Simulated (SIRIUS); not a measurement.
# TePtSe (P3m1) in SIRIUS: reference runs

Reference runs on TePtSe: the cell as given.

Program: SIRIUS 7.10.0. These are calculated values, not measurements. Logs are shortened: lines on timing, memory, paths and dates and some standing lists are left out, and cuts for length are marked. The log counts tension as positive stress, the text compression.

### 1 The crystal as given

The structure is trigonal, space group P3m1 (No. 156). Conventional cell: a = 3.908 Å, b = 3.908 Å, c = 5.342 Å, α = 90.00°, β = 90.00°, γ = 120.00°. Pt (site symmetry 3m) is surrounded by 3 Se at 2.59 Å and 3 Te at 2.65 Å. Se (site symmetry 3m) has 3 Pt at 2.59 Å as nearest neighbours. Te (site symmetry 3m) has 3 Pt at 2.65 Å as nearest neighbours.

The cell comes from a database or a generator and needn't be the stable form of this composition.

### 2 Single point, PBE

The input, sirius.json:

```json
{
  "control": {
    "processing_unit": "cpu",
    "verbosity": 2,
    "num_bands_to_print": 35,
    "print_forces": true,
    "print_stress": true
  },
  "parameters": {
    "electronic_structure_method": "pseudopotential",
    "xc_functionals": ["XC_GGA_X_PBE", "XC_GGA_C_PBE"],
    "gk_cutoff": 9.3,
    "pw_cutoff": 18.6,
    "ngridk": [8, 8, 5],
    "shiftk": [0, 0, 0],
    "smearing": "fermi_dirac",
    "smearing_width": 0.0018374661,
    "num_bands": 35,
    "num_mag_dims": 0,
    "num_dft_iter": 100,
    "energy_tol": 1e-08,
    "density_tol": 1e-06
  },
  "iterative_solver": {
    "type": "davidson",
    "min_tolerance": 1e-09,
    "tolerance_scale": [0.1, 0.25]
  },
  "mixer": {
    "type": "anderson",
    "beta": 0.7,
    "max_history": 8
  },
  "settings": {
    "tol_ne": 1e-10,
    "pseudo_grid_cutoff": 6.5
  },
  "unit_cell": {
    "lattice_vectors": [
      [7.384422116992, 0.0, 0.0],
      [-3.692211058496, 6.395097143781, 0.0],
      [0.0, 0.0, 10.095701477552]
    ],
    "atom_coordinate_units": "lattice",
    "atom_types": ["Pt", "Se", "Te"],
    "atom_files": {
      "Te": "Te.json",
      "Se": "Se.json",
      "Pt": "Pt.json"
    },
    "atoms": {
      "Pt": [
        [0.3333333333, 0.6666666667, 0.99248566]
      ],
      "Se": [
        [0.6666666667, 0.3333333333, 0.75489867]
      ],
      "Te": [
        [0.0, 0.0, 0.25261467]
      ]
    }
  }
}
```

Potentials or basis: PseudoDojo 0.4.1 PBE standard (scalar relativistic).

Command:

```
> upf_to_json Te.upf
> upf_to_json Se.upf
> upf_to_json Pt.upf
> OMP_NUM_THREADS=1 sirius.scf --input=sirius.json --output=out.json --task=0
```

The log of the run:

```text
[info] SIRIUS version : 7.10.0
[info] number of MPI ranks           : 1
[info] MPI grid                      : 1 1
[info] maximum number of OMP threads : 1
[fft] FFT context for density and potential
[fft] =====================================
[fft]   comm size                             : 1
[fft]   plane wave cutoff                     : 18.6
[fft]   grid size                             : 48 48 64   total : 147456
[fft]   grid limits                           : -23 24   -23 24   -31 32
[fft]   number of G-vectors within the cutoff : 25854
[fft]   local number of G-vectors             : 25854
[fft]   number of G-shells                    : 2576
[fft] FFT context for coarse grid
[fft] =====================================
[fft]   comm size                             : 1
[fft]   plane wave cutoff                     : 18.6
[fft]   grid size                             : 48 48 64   total : 147456
[fft]   grid limits                           : -23 24   -23 24   -31 32
[fft]   number of G-vectors within the cutoff : 25854
[fft]   local number of G-vectors             : 25854
[fft]   number of G-shells                    : 2576
[unit cell] lattice vectors
[unit cell]   a1 :       7.3844221170      0.0000000000      0.0000000000
[unit cell]   a2 :      -3.6922110585      6.3950971438      0.0000000000
[unit cell]   a3 :       0.0000000000      0.0000000000     10.0957014776
[unit cell] reciprocal lattice vectors
[unit cell]   b1 :       0.8508702790      0.4912501848     -0.0000000000
[unit cell]   b2 :       0.0000000000      0.9825003696      0.0000000000
[unit cell]   b3 :       0.0000000000     -0.0000000000      0.6223624303
[unit cell] unit cell volume :       476.76038373 [a.u.^3]
[unit cell] 1/sqrt(omega)    :         0.04579836
[unit cell] MT volume        :         0.00000000 ( 0.00%)
[unit cell] IT volume        :       476.76038373 (100.00%)
[unit cell] number of atom types : 3
[unit cell] type id : 0 symbol : Pt mt_radius :  13.730000 num_atoms : 1
[unit cell] type id : 1 symbol : Se mt_radius :  12.130000 num_atoms : 1
[unit cell] type id : 2 symbol : Te mt_radius :  12.930000 num_atoms : 1
[unit cell] total number of atoms : 3
[unit cell] number of symmetry classes : 3
[unit cell] number of PAW atoms : 0
[unit cell] atom id  type id  class id             position                      vector_field
[unit cell] ------------------------------------------------------------------------------------------
[unit cell]      0        0        0      0.33333   0.66667   0.99249      0.00000   0.00000   0.00000
[unit cell]      1        1        1      0.66667   0.33333   0.75490      0.00000   0.00000   0.00000
[unit cell]      2        2        2      0.00000   0.00000   0.25261      0.00000   0.00000   0.00000
[unit cell] atom id         position (Cartesian, a.u.)
[unit cell] ---------------------------------------------
[unit cell]      0      -0.000000    4.263398   10.019839
[unit cell]      1       3.692211    2.131699    7.621232
[unit cell]      2       0.000000    0.000000    2.550322
[unit cell] class id : 0 atom id : 0
[unit cell] class id : 1 atom id : 1
[unit cell] class id : 2 atom id : 2
[unit cell] minimum bond length:     4.891818
[unit cell] total number of pseudo wave-functions: 28
[sym] space group number   : 156
[sym] international symbol : P3m1
[sym] Hall symbol          : P 3 -2"
[sym] space group transformation matrix :
[sym]   1.0000 -0.0000  0.0000
[sym]   0.0000  1.0000  0.0000
[sym]   0.0000  0.0000  1.0000
[sym] space group origin shift :
[sym]   0.0000 -0.0000  0.0000
[... 311 lines left out ...]
[diagonalize] ik:    1   -3.174455   -1.490136   -1.490117   -1.487537   -1.301158   -1.301149   -1.301148   -1.301114   -1.301112   -0.906706   -0.906679   -0.906036   -0.906026   -0.905809   -0.055877    0.044164    0.239977    0.266273    0.266280    0.332085    0.335953    0.373190    0.423588    0.439798    0.480584    0.524124    0.531837    0.623070    0.666182    0.708088    0.736805    0.798376    0.822649    0.827718    0.884538
[diagonalize] ik:    2   -3.174454   -1.490199   -1.490135   -1.487532   -1.301157   -1.301150   -1.301146   -1.301117   -1.301110   -0.906706   -0.906615   -0.906056   -0.906022   -0.905772   -0.041573    0.041143    0.257442    0.274726    0.276469    0.302244    0.331347    0.356287    0.399357    0.415807    0.436123    0.522257    0.542000    0.629764    0.691113    0.733877    0.751534    0.763353    0.805670    0.822109    0.892179
[diagonalize] ik:    3   -3.174454   -1.490263   -1.490153   -1.487528   -1.301156   -1.301150   -1.301143   -1.301121   -1.301109   -0.906708   -0.906551   -0.906075   -0.906016   -0.905733   -0.024896    0.039100    0.245336    0.281911    0.287930    0.306098    0.336347    0.349935    0.378405    0.385536    0.395946    0.503039    0.553326    0.624268    0.687615    0.715406    0.731475    0.798264    0.879961    0.882982    0.907977
[diagonalize] ik:    4   -3.174453   -1.490289   -1.490160   -1.487526   -1.301156   -1.301150   -1.301141   -1.301122   -1.301109   -0.906709   -0.906525   -0.906083   -0.906014   -0.905717   -0.017145    0.038925    0.227530    0.283821    0.298394    0.331983    0.349687    0.352431    0.358774    0.360680    0.372354    0.492419    0.558006    0.626623    0.676881    0.706867    0.722290    0.843203    0.903383    0.918202    0.927487
[diagonalize] ...
[diagonalize] ik:   35   -3.174453   -1.490276   -1.490174   -1.487527   -1.301156   -1.301151   -1.301141   -1.301121   -1.301110   -0.906688   -0.906543   -0.906077   -0.906020   -0.905718   -0.016418    0.041866    0.225109    0.264379    0.285679    0.319213    0.333399    0.354820    0.361427    0.383373    0.423740    0.510507    0.533134    0.620091    0.672144    0.750520    0.769803    0.812761    0.852593    0.880953    0.888203
[diagonalize] ik:   36   -3.174453   -1.490276   -1.490174   -1.487527   -1.301156   -1.301151   -1.301141   -1.301121   -1.301110   -0.906688   -0.906543   -0.906077   -0.906020   -0.905718   -0.015909    0.040523    0.228721    0.267224    0.290695    0.308669    0.332575    0.353845    0.357392    0.391194    0.413659    0.506445    0.548310    0.630266    0.674071    0.731654    0.778956    0.794453    0.847152    0.886414    0.907397
[diagonalize] ik:   37   -3.174454   -1.490235   -1.490157   -1.487530   -1.301156   -1.301151   -1.301144   -1.301119   -1.301110   -0.906692   -0.906583   -0.906066   -0.906022   -0.905744   -0.023372    0.030254    0.250741    0.261505    0.287168    0.316358    0.323124    0.358264    0.386648    0.408242    0.422217    0.495899    0.537010    0.646654    0.683115    0.743447    0.753246    0.790418    0.804487    0.868028    0.897861
[diagonalize] ik:   38   -3.174453   -1.490257   -1.490193   -1.487527   -1.301155   -1.301152   -1.301141   -1.301119   -1.301111   -0.906659   -0.906570   -0.906069   -0.906028   -0.905720   -0.016184    0.040510    0.243769    0.256693    0.288455    0.308208    0.322954    0.354499    0.369451    0.385516    0.403640    0.512349    0.543897    0.657293    0.707537    0.731964    0.773682    0.787534    0.801005    0.843661    0.886101
[diagonalize] ik:   39   -3.174453   -1.490260   -1.490214   -1.487525   -1.301155   -1.301152   -1.301141   -1.301118   -1.301113   -0.906638   -0.906571   -0.906069   -0.906032   -0.905711   -0.013316    0.045516    0.240153    0.262005    0.278276    0.313325    0.324831    0.344556    0.354567    0.384713    0.394492    0.522353    0.550115    0.660382    0.717576    0.733908    0.757683    0.795593    0.829491    0.849768    0.880541
[find] Charges and magnetic moments
[find] --------------------------------------------------------------------------------
[find] total charge          : 50.000000
[find] Energy
[find] --------------------------------------------------------------------------------
[find] valence_eval_sum               :     -31.31195120
[find] <rho|V^{XC}>                   :     -49.12612216
[find] <rho|E^{XC}>                   :     -72.63387514
[find] <mag|B^{XC}>                   :       0.00000000
[find] <rho|V^{H}>                    :     188.16301062
[find] one-electron contribution      :    -170.34883966 (Ha),    -340.69767931 (Ry)
[find] hartree contribution           :      94.08150531
[find] xc contribution                :     -72.63387514
[find] ewald contribution             :    -207.82518292
[find] PAW contribution               :       0.00000000
[find] smearing (-TS)                 :      -0.00025633
[find] SCF correction                 :       0.00001442
[find] Total energy                   :    -356.72637798 (Ha),    -713.45275597 (Ry)
[find] Free energy (E-TS)             :    -356.72663431 (Ha),    -713.45326862 (Ry)
[find] band gap (eV)                  :       0.00000000
[find] Efermi                         :       0.47638539
[find] iteration : 10, RMS : 2.164805746281e-07, energy difference : 2.481158389855e-09
[find] Hartree energy of density residual : 3.834874439046e-11
[find] bands are converged : true
[find] iterative solver converged : true
[find] converged after 11 SCF iterations!
[find] Charges and magnetic moments
[find] --------------------------------------------------------------------------------
[find] total charge          : 50.000000
[find] Energy
[find] --------------------------------------------------------------------------------
[find] valence_eval_sum               :     -31.31195120
[find] <rho|V^{XC}>                   :     -49.12612216
[find] <rho|E^{XC}>                   :     -72.63387514
[find] <mag|B^{XC}>                   :       0.00000000
[find] <rho|V^{H}>                    :     188.16301062
[find] one-electron contribution      :    -170.34883966 (Ha),    -340.69767931 (Ry)
[find] hartree contribution           :      94.08150531
[find] xc contribution                :     -72.63387514
[find] ewald contribution             :    -207.82518292
[find] PAW contribution               :       0.00000000
[find] smearing (-TS)                 :      -0.00025633
[find] SCF correction                 :       0.00001442
[find] Total energy                   :    -356.72637798 (Ha),    -713.45275597 (Ry)
[find] Free energy (E-TS)             :    -356.72663431 (Ha),    -713.45326862 (Ry)
[find] band gap (eV)                  :       0.00000000
[find] Efermi                         :       0.47638539
[ground_state] === stress tensor components [kbar] ===
[ground_state] === stress_kin ===
[ground_state] -71030.961305    0.000000    0.000000
[ground_state]     0.000000-71030.961345    0.000000
[ground_state]     0.000000    0.000000-71156.866657
[ground_state] === stress_har ===
[ground_state] -25421.495368    0.000000    0.000000
[ground_state]     0.000000-25421.495382    0.000000
[ground_state]     0.000000    0.000000-7214.959991
[ground_state] === stress_ewald ===
[ground_state] 34846.576181   -0.000000    0.000000
[ground_state]    -0.00000034846.576201    0.000000
[ground_state]     0.000000    0.00000058556.328668
[ground_state] === stress_vloc ===
[ground_state] 23617.751565   -0.000000   -0.000000
[ground_state]    -0.00000023617.751579    0.000000
[ground_state]    -0.000000    0.000000-18161.409223
[ground_state] === stress_xc ===
[ground_state] -14044.058733    0.000000    0.000000
[ground_state]     0.000000-14044.058740    0.000000
[ground_state]     0.000000    0.000000-14038.707291
[ground_state] === stress_core ===
[ground_state] 24366.410957   -0.000000    0.000000
[ground_state]    -0.00000024366.410970    0.000000
[ground_state]     0.000000    0.00000024367.328672
[ground_state] === stress_nonloc ===
[ground_state] 27638.599047   -0.000000    0.000000
[ground_state]    -0.00000027638.599062    0.000000
[ground_state]     0.000000    0.00000027635.980391
[ground_state] === stress_us_nl ===
[ground_state] 27638.599047   -0.000000    0.000000
[ground_state]    -0.00000027638.599062    0.000000
[ground_state]     0.000000    0.00000027635.980391
[ground_state] === stress_total ===
[ground_state]   -27.177656    0.000000    0.000000
[ground_state]     0.000000  -27.177656    0.000000
[ground_state]     0.000000    0.000000  -12.305432
[ground_state] ==== total Forces in Ha/bohr =====
[ground_state] atom:    0, force:      -0.0000000     -0.0000000     -0.0038939
[ground_state] atom:    1, force:      -0.0000000     -0.0000000     -0.0026042
[ground_state] atom:    2, force:      -0.0000000      0.0000000      0.0065238
[ground_state] ==== ultrasoft contribution from Qij =====
[ground_state] atom:    0, force:       0.0000000      0.0000000      0.0000000
[ground_state] atom:    1, force:       0.0000000      0.0000000      0.0000000
[ground_state] atom:    2, force:       0.0000000      0.0000000      0.0000000
[ground_state] ==== non-local contribution from Beta-projector =====
[ground_state] atom:    0, force:       0.0000000      0.0000000      0.0092850
[ground_state] atom:    1, force:       0.0000000     -0.0000000      0.2969783
[ground_state] atom:    2, force:       0.0000000      0.0000000     -0.2788142
[ground_state] ==== contribution from local potential =====
[ground_state] atom:    0, force:       0.0000000      0.0000000     -0.3126414
[ground_state] atom:    1, force:      -0.0000000     -0.0000000     11.7104326
[ground_state] atom:    2, force:      -0.0000000      0.0000000    -11.4243214
[ground_state] ==== contribution from core density =====
[ground_state] atom:    0, force:       0.0000000      0.0000000     -0.0036804
[ground_state] atom:    1, force:       0.0000000     -0.0000000     -0.0026609
[ground_state] atom:    2, force:       0.0000000      0.0000000      0.0054145
[ground_state] ==== Ewald forces from ions =====
[ground_state] atom:    0, force:      -0.0000000     -0.0000000      0.3031304
[ground_state] atom:    1, force:      -0.0000000     -0.0000000    -12.0073587
[ground_state] atom:    2, force:      -0.0000000      0.0000000     11.7042283
[~DFT_ground_state] local op. applied: 38587
[~DFT_ground_state] evp. work count: 4372.35
[~DFT_ground_state] number of iterative solver steps: 2200
```

It took 3.5 min on 1 thread of Arm Neoverse V2, shared host; peak memory 1 GiB.

Results:

```yaml
Free_energy: -9707.0262 eV
Pressure: 2.2 GPa
Largest_force: 0.335 eV/Å
Band_gap_on_the_k_mesh: none (metal or under the smearing width)
```

Forces in eV/Å, atoms in the order of the input:
```
Pt   0.000  0.000 -0.200
Se   0.000  0.000 -0.134
Te   0.000  0.000  0.335
```

The run has no spin-orbit coupling, so splittings on Pt, Te are missing.
